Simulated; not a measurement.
# MoS2 (P6_3/mmc): settings compared

The runs below take MoS2 through band structure, with PBEsol, LDA.

All numbers are computed with an electronic-structure code; they aren't measurements. Logs are shortened: lines on timing, memory, paths and dates and some standing lists are left out, and cuts for length are marked.

**What was measured.**

From “Multiwavelength excitation Raman Scattering Analysis of bulk and 2 dimensional MoS2: Vibrational properties of atomically thin MoS2 layers”, 2015, arxiv:1506.03228, for a bulk crystal of MoS2 at 300 K: band gap 1.3 eV (indirect).

The results are compared with them further down.

### 1 The crystal as given

It takes space group P6_3/mmc (No. 194, hexagonal). The conventional cell has a = 3.169 Å, b = 3.169 Å, c = 12.324 Å, α = 90.00°, β = 90.00°, γ = 120.00°. Around Mo (site symmetry -6m2) lie 6 S at 2.41 Å. S (site symmetry 3m) has 3 Mo at 2.41 Å as nearest neighbours.

### 2 Band structure, PBEsol, spin-orbit coupling, no magnetisation

File input.yaml:

```yaml
crystal:
  lattice:
    - [3.169, 0.0, 0.0]
    - [-1.5845, 2.7444345046, 0.0]
    - [0.0, 0.0, 12.324]
  atoms:
    - { symbol: Mo, position: [0.6666666667, 0.3333333333, 0.75] }
    - { symbol: Mo, position: [0.3333333333, 0.6666666667, 0.25] }
    - { symbol: S, position: [0.6666666667, 0.3333333333, 0.377] }
    - { symbol: S, position: [0.3333333333, 0.6666666667, 0.877] }
    - { symbol: S, position: [0.6666666667, 0.3333333333, 0.123] }
    - { symbol: S, position: [0.3333333333, 0.6666666667, 0.623] }
hamiltonian:
  xc: pbesol
  pseudopotentials: { kind: paw_fr }
magnetization:
  noncollinear: true
  spin_orbit: true
kpoints:
  mp_grid: { grid: [10, 10, 3] }
  band_path:
    path:
      - [[0.0, 0.0, 0.0], [0.5, 0.0, 0.0], [0.3333333333, 0.3333333333, 0.0], [0.0, 0.0, 0.0], [0.0, 0.0, 0.5], [0.5, 0.0, 0.5], [0.3333333333, 0.3333333333, 0.5], [0.0, 0.0, 0.5]]
      - [[0.5, 0.0, 0.5], [0.5, 0.0, 0.0]]
      - [[0.3333333333, 0.3333333333, 0.0], [0.3333333333, 0.3333333333, 0.5]]
    npoints: 14
scf:
  occupations: { method: fermi_dirac, width: 0.05 }
  n_extra_bands: 15
output:
  forces: true
  stress: true
  eigenvalues: true
  fatbands: false
```

Potentials or basis: built-in PAW.

Run with:

```
> dft run input.yaml --threads 2 --pin off --max-ram 5632MiB --backend cpu --events-out ev --progress --plain --runs-dir out
```

Output:

```text
Warning: RAYON_NUM_THREADS=2 ignored (pool sized by the plan → 2); use --threads N
scf.n_extra_bands = 15 over 52 filled bands (N_el = 52.0): the run solves 67 bands
Engine: dft, x86_64-unknown-linux-gnu
Pseudopotentials: kind: paw_fr
Pseudopotential: Mo, paw_fr, valence charge 14, recommended cutoff 420 eV (normal), Mo.paw#standard-fr
Pseudopotential: S, paw_fr, valence charge 6, recommended cutoff 420 eV (normal), S.paw#standard-fr
Functional definition: PBEsol
  exchange = pbesol_x
  correlation = pbesol_c
non-collinear run that drives no moment, with spin-orbit: no starting moment large enough to seed its density (crystal.atoms[].spin), no starting occupations that ask for one, no magnetisation constraint and no magnetic field, so the semilocal B_xc is pinned to zero
Crystal: 6 atoms, lattice volume = 107.183 Å³
Basis set: ecut = 420 eV, 2081 PW (Γ), exchange–correlation on 48×48×180 points (8 copies of the dense FFT grid, shifted against one another)
Bands: 67, of which v1, the nominal top of the filled ones, is band 52 counted from 1 (51 counted from 0)
Symmetry: 24 space group operations + 24 with time reversal
Magnetic group: BNS 194.264 (UNI 1494), of the structure as read, at distance tolerance 4.8e-5 Å
k-points: 28 of 300
Projection manifold: j_resolved (fully-relativistic pseudo-atomic orbitals)
Non-local potential: Mo, projectors of the file, l = 0: 3, l = 1: 4, l = 2: 4, l = 3: 2
Non-local potential: S, projectors of the file, l = 0: 2, l = 1: 4, l = 2: 4
PAW form: soft (Blöchl's): semilocal exchange-correlation on the pseudo side does not see the compensation charge
PAW frozen core: Mo, regenerated for the run's functional, and the local potential with it (the file was generated under x = pbe(κ = 0.804, μ = 0.2195149727645171), c = pbe(β = 0.06672455060314922))
PAW frozen core: S, regenerated for the run's functional, and the local potential with it (the file was generated under x = pbe(κ = 0.804, μ = 0.2195149727645171), c = pbe(β = 0.06672455060314922))
PAW one-centre angular grid: Mo, 590 points (default); XC on 64 Gauss nodes
PAW one-centre angular grid: S, 110 points (default); XC on 64 Gauss nodes
Initial density: superposition of atomic densities (chi_scale 0.1, normalization cell, long waves kept (reshape's long-wave potential 0.07 eV rms))
Initial wavefunctions: pseudopotential atomic-orbital guess
Functional: x = pbesol(κ = 0.804, μ = 0.12345679012345678), c = pbesol(β = 0.046)
SCF iter   1: F=—  HF=-13344.247860 eV  |F-HF|=—  |Δ(HF+E_count)|=         —  Δρ=6.07e-2  dr2=4.93e0  dr2_m=0.00e0 (ungated)  ethr=3.10e-3  |M|=0.00e0 ∫|m|=0.00e0 μB  |m|>n=0.0e0 m-floor=0.0e0 τ_xc=0.0e0  β_m=0.30  ⟨swp⟩=7.6  Hψ=9015  notcnv=0
preconditioner: auto → Resta (q_TF=auto, 2.418 Å⁻¹)  ε∞=7.5  [insulator: Δε(μ)=0.785 eV  Ē_g=8.440 eV  σ=0.050 eV  W_gap=1.00  n_scr=26 (ndim 8)  ℏωp=21.5 eV  f_vac=0.001  D(μ)=0.00/eV (n_scr^D=0)  ε∞_Penn≈7.5]
spin=Noncollinear: Resta preconditioning applied to the charge; magnetization (m_x, m_y, m_z) channels mix plain (no charge-response kernel on spin).
SCF iter   2: F=—  HF=-13343.315600 eV  |F-HF|=—  |Δ(HF+E_count)|=   9.32e-1  Δρ=3.69e-2  dr2=2.18e0  dr2_m=0.00e0 (ungated)  ethr=3.10e-3  |M|=0.00e0 ∫|m|=0.00e0 μB  |m|>n=0.0e0 m-floor=0.0e0 τ_xc=0.0e0  β_m=0.49  ⟨swp⟩=2.3  Hψ=3355  notcnv=0  defer=114
SCF iter   3: F=—  HF=-13342.709704 eV  |F-HF|=—  |Δ(HF+E_count)|=   6.06e-1  Δρ=1.42e-2  dr2=3.06e-1  dr2_m=0.00e0 (ungated)  ethr=3.10e-3  |M|=0.00e0 ∫|m|=0.00e0 μB  |m|>n=0.0e0 m-floor=0.0e0 τ_xc=0.0e0  β_m=0.60  ⟨swp⟩=2.0  Hψ=2860  notcnv=0  defer=114
SCF iter   4: F=—  HF=-13342.624198 eV  |F-HF|=—  |Δ(HF+E_count)|=   8.55e-2  Δρ=3.52e-3  dr2=1.79e-2  dr2_m=0.00e0 (ungated)  ethr=5.88e-4  |M|=0.00e0 ∫|m|=0.00e0 μB  |m|>n=0.0e0 m-floor=0.0e0 τ_xc=0.0e0  β_m=0.80  ⟨swp⟩=2.1  Hψ=3106  notcnv=0  defer=108
SCF iter   5: F=—  HF=-13342.624007 eV  |F-HF|=—  |Δ(HF+E_count)|=   1.90e-4  Δρ=7.18e-4  dr2=8.42e-4  dr2_m=0.00e0 (ungated)  ethr=3.45e-5  |M|=0.00e0 ∫|m|=0.00e0 μB  |m|>n=0.0e0 m-floor=0.0e0 τ_xc=0.0e0  β_m=0.90  ⟨swp⟩=2.5  Hψ=2672  notcnv=0  defer=108
SCF iter   6: F=—  HF=-13342.624633 eV  |F-HF|=—  |Δ(HF+E_count)|=   6.26e-4  Δρ=1.48e-4  dr2=1.82e-5  dr2_m=0.00e0 (ungated)  ethr=1.62e-6  |M|=0.00e0 ∫|m|=0.00e0 μB  |m|>n=0.0e0 m-floor=0.0e0 τ_xc=0.0e0  β_m=0.95  ⟨swp⟩=2.0  Hψ=2729  notcnv=0  defer=108
SCF iter   7: F=—  HF=-13342.624586 eV  |F-HF|=—  |Δ(HF+E_count)|=   4.76e-5  Δρ=3.27e-5  dr2=1.08e-6  dr2_m=0.00e0 (ungated)  ethr=3.49e-8  |M|=0.00e0 ∫|m|=0.00e0 μB  |m|>n=0.0e0 m-floor=0.0e0 τ_xc=0.0e0  β_m=0.97  ⟨swp⟩=2.0  Hψ=2758  notcnv=0  defer=108
SCF iter   8: F=-13342.624589 eV  HF=-13342.624589 eV  |F-HF|=5.87e-8  |Δ(HF+E_count)|=   2.95e-6  Δρ=5.76e-6  dr2=3.79e-8  dr2_m=0.00e0 (ungated)  ethr=1.92e-10  |M|=0.00e0 ∫|m|=0.00e0 μB  |m|>n=0.0e0 m-floor=0.0e0 τ_xc=0.0e0  ⟨swp⟩=11.6  Hψ=8522  notcnv=0
SCF 1 converged in 8 iterations: F = -13342.624589 eV  dr2 = 3.79e-8
NSCF: frozen V_eff on 129 k-points
SCF converged after 8 iterations
Magnetization: |M| = 0.0000 μB,  M = (+0.0000, +0.0000, +0.0000) μB
Absolute magnetization: 0.0000 μB (∫|m|)
  site 0: m = (+0.0000, +0.0000, +0.0000) μB, |m| = 0.0000 μB  (R = 0.99 Å)
  site 1: m = (+0.0000, +0.0000, +0.0000) μB, |m| = 0.0000 μB  (R = 0.99 Å)
  site 2: m = (+0.0000, +0.0000, +0.0000) μB, |m| = 0.0000 μB  (R = 0.99 Å)
  site 3: m = (+0.0000, +0.0000, +0.0000) μB, |m| = 0.0000 μB  (R = 0.99 Å)
  site 4: m = (+0.0000, +0.0000, +0.0000) μB, |m| = 0.0000 μB  (R = 0.99 Å)
  site 5: m = (+0.0000, +0.0000, +0.0000) μB, |m| = 0.0000 μB  (R = 0.99 Å)
Free energy (F): -13342.624589 eV
Harris-Foulkes:  -13342.624589 eV  (|F-HF|=5.87e-8)
Internal energy: -13342.624585 eV  (E = F + TS)
E sigma→0 (E₀):  -13342.624587 eV
Entropy (-TS):   -0.000004 eV (-0.001 meV/atom)
Fermi energy:    11.207422 eV
--- Per-component energies (eV) ---
  E_band       = -316.523064
  E_kinetic    = 1309.791409
  E_local      = -3924.546953  (includes V_loc(G=0)·N_el)
  E_nonlocal   = 401.909554
  E_hartree    = 1506.637989
  E_xc         = -750.394923
  E_vxc        = -807.933464  (∫ρ·V_xc dr)
  E_paw        = -8625.474191  (= ΣΔE_a)
  E_vpaw       = -309.025747  (= ΣTr[D̂ρ^β])
  E_aug_tail   = 0.000076  (compensation charges beyond the density's cutoff)
  E_ewald      = -3261.216446
  E_core_change = 0.668901  (= ΣΔE_core)
  E_smearing   = -0.000004  (= −TS)
  E_closure    = -0.000000  (closes the sum)
  Σ components = -13342.624589   (vs F -13342.624589, Δ=0.00e0)
--- Forces (eV/Å), atoms counted from 1 ---
  atom   1  Mo     0.00000000     0.00000000     0.00000000
  atom   2  Mo    -0.00000000    -0.00000000     0.00000000
  atom   3  S     -0.00000000    -0.00000000    -0.31185005
  atom   4  S     -0.00000000     0.00000000    -0.31185005
  atom   5  S     -0.00000000    -0.00000000     0.31185005
  atom   6  S     -0.00000000     0.00000000     0.31185005
  max |Σ_I F_I| component: 5.55e-17 eV/Å
--- Stress (GPa, compression-positive) ---
       -3.266961       0.000000      -0.000000
        0.000000      -3.266961      -0.000000
        0.000000      -0.000000      -2.347089
  P = ⅓ Tr σ = -2.9603 GPa (-29.603 kbar)
--- Band table (eV; the first three rows and the last of 28) ---
  k-point 0: bands = ["-50.5977", "-50.5977", "-50.5977", "-50.5977", "-26.3642", "-26.3642", "-26.3641", "-26.3641", "-23.9267", "-23.9267", "-23.9266", "-23.9266", "-23.7617", "-23.7617", "-23.7617", "-23.7617", "-4.1414", "-4.1414", "-3.8677", "-3.8677", "-2.9161", "-2.9161", "-2.4638", "-2.4638", "3.9029", "3.9029", "4.9566", "4.9566", "7.2767", "7.2767", "7.4938", "7.4938", "7.5061", "7.5061", "7.5652", "7.5652", "7.5738", "7.5738", "8.5886", "8.5886", "8.6377", "8.6377", "8.6753", "8.6753", "8.7224", "8.7224", "9.6361", "9.6361", "9.6418", "9.6418", "10.8203", "10.8203", "12.8652", "12.8652", "12.8934", "12.8934", "12.9420", "12.9420", "12.9747", "12.9747", "13.0926", "13.0926", "13.0978", "13.0978", "13.2680", "13.2680", "13.2682"]
  k-point 1: bands = ["-50.5977", "-50.5977", "-50.5977", "-50.5977", "-26.3642", "-26.3642", "-26.3642", "-26.3642", "-23.9266", "-23.9266", "-23.9266", "-23.9266", "-23.7617", "-23.7617", "-23.7617", "-23.7617", "-4.0867", "-4.0867", "-3.9540", "-3.9540", "-2.7872", "-2.7872", "-2.5653", "-2.5653", "4.1126", "4.1126", "4.6173", "4.6173", "7.4968", "7.4968", "7.5029", "7.5029", "7.5585", "7.5585", "7.5700", "7.5700", "7.7724", "7.7724", "8.5915", "8.5915", "8.6266", "8.6266", "8.6870", "8.6870", "8.7106", "8.7106", "8.7249", "8.7249", "10.3235", "10.3235", "10.7042", "10.7042", "12.8677", "12.8677", "12.8801", "12.8801", "12.9447", "12.9447", "12.9586", "12.9586", "13.1424", "13.1424", "13.1481", "13.1481", "13.2284", "13.2284", "13.2305"]
  k-point 2: bands = ["-50.5939", "-50.5939", "-50.5939", "-50.5939", "-26.3744", "-26.3744", "-26.3744", "-26.3744", "-23.9313", "-23.9313", "-23.9313", "-23.9313", "-23.7867", "-23.7867", "-23.7867", "-23.7867", "-3.9895", "-3.9895", "-3.7182", "-3.7182", "-2.8433", "-2.8433", "-2.4103", "-2.4103", "4.0753", "4.0753", "5.1233", "5.1233", "6.9968", "6.9968", "7.1905", "7.1905", "7.2168", "7.2168", "7.6812", "7.6812", "7.7025", "7.7025", "8.1070", "8.1070", "8.3993", "8.3993", "8.4466", "8.4466", "8.7781", "8.7781", "9.6453", "9.6453", "9.8029", "9.8029", "10.5232", "10.5232", "12.7217", "12.7217", "12.7871", "12.7871", "12.8083", "12.8083", "12.9094", "12.9094", "12.9684", "12.9684", "13.1100", "13.1100", "13.1475", "13.1475", "13.2246"]
  k-point 27: bands = ["-50.5532", "-50.5532", "-50.5532", "-50.5532", "-26.5012", "-26.5012", "-26.4778", "-26.4778", "-24.0804", "-24.0804", "-24.0356", "-24.0356", "-23.9613", "-23.9613", "-23.9495", "-23.9495", "-1.8724", "-1.8724", "-1.8127", "-1.8127", "-1.7602", "-1.7602", "-1.7391", "-1.7391", "4.6838", "4.6838", "4.7621", "4.7621", "5.1593", "5.1593", "5.2438", "5.2438", "6.1919", "6.1919", "6.2566", "6.2566", "6.4485", "6.4485", "6.5378", "6.5378", "7.1524", "7.1524", "7.3237", "7.3237", "7.9982", "7.9982", "8.1930", "8.1930", "9.9107", "9.9107", "10.0671", "10.0671", "11.9622", "11.9622", "12.0013", "12.0013", "12.8637", "12.8637", "13.2896", "13.2896", "13.5306", "13.5306", "13.6502", "13.6502", "14.8302", "14.8302", "15.0358"]
```

It took 2.3 min on 2 threads of Intel Xeon at 2.50GHz (Skylake/Cascade Lake), shared host; peak memory 1.1 GiB.

What came out:

* Free energy: -13342.6246 eV
* Pressure: -3.0 GPa
* Largest force: 0.312 eV/Å
* Band gap on the k mesh: 0.87 eV, indirect (least direct gap 1.84 eV)
* Band gap along the path: 0.84 eV, indirect (least direct gap 1.62 eV)

Forces on the atoms (eV/Å):
```
Mo   0.000  0.000  0.000
Mo   0.000  0.000  0.000
S    0.000  0.000 -0.312
S    0.000  0.000 -0.312
S    0.000  0.000  0.312
S    0.000  0.000  0.312
```

Stress tensor (GPa, compression positive):
```
-3.27  0.00  0.00
 0.00 -3.27  0.00
 0.00  0.00 -2.35
```

Levels at the corners of the path, in eV from the valence-band top:
| point | band 49 | band 50 | band 51 | band 52 | band 53 | band 54 | band 55 | band 56 |
| --- | --- | --- | --- | --- | --- | --- | --- | --- |
| Γ | -1.18 | -1.18 | 0.00 | 0.00 | 2.04 | 2.04 | 2.07 | 2.07 |
| M | -1.42 | -1.42 | -1.30 | -1.30 | 1.58 | 1.58 | 1.62 | 1.62 |
| K | -0.82 | -0.82 | -0.60 | -0.60 | 1.03 | 1.03 | 1.03 | 1.03 |
| Γ | -1.18 | -1.18 | 0.00 | 0.00 | 2.04 | 2.04 | 2.07 | 2.07 |
| A | -0.27 | -0.27 | -0.27 | -0.27 | 2.05 | 2.05 | 2.05 | 2.05 |
| L | -1.35 | -1.35 | -1.35 | -1.35 | 1.60 | 1.60 | 1.60 | 1.60 |
| H | -0.79 | -0.79 | -0.65 | -0.65 | 1.03 | 1.03 | 1.03 | 1.03 |
| A | -0.27 | -0.27 | -0.27 | -0.27 | 2.05 | 2.05 | 2.05 | 2.05 |
| L | -1.35 | -1.35 | -1.35 | -1.35 | 1.60 | 1.60 | 1.60 | 1.60 |
| M | -1.42 | -1.42 | -1.30 | -1.30 | 1.58 | 1.58 | 1.62 | 1.62 |
| K | -0.82 | -0.82 | -0.60 | -0.60 | 1.03 | 1.03 | 1.03 | 1.03 |
| H | -0.79 | -0.79 | -0.65 | -0.65 | 1.03 | 1.03 | 1.03 | 1.03 |

Caveat: this functional lacks dispersion, which binds the layers, so the pressure and a relaxed spacing across them are unreliable; the PAW data sets come from PBE, with cores solved anew for the run's functional, which leaves a small shift of forces and pressure.

(Continued in part 2 of 2.)
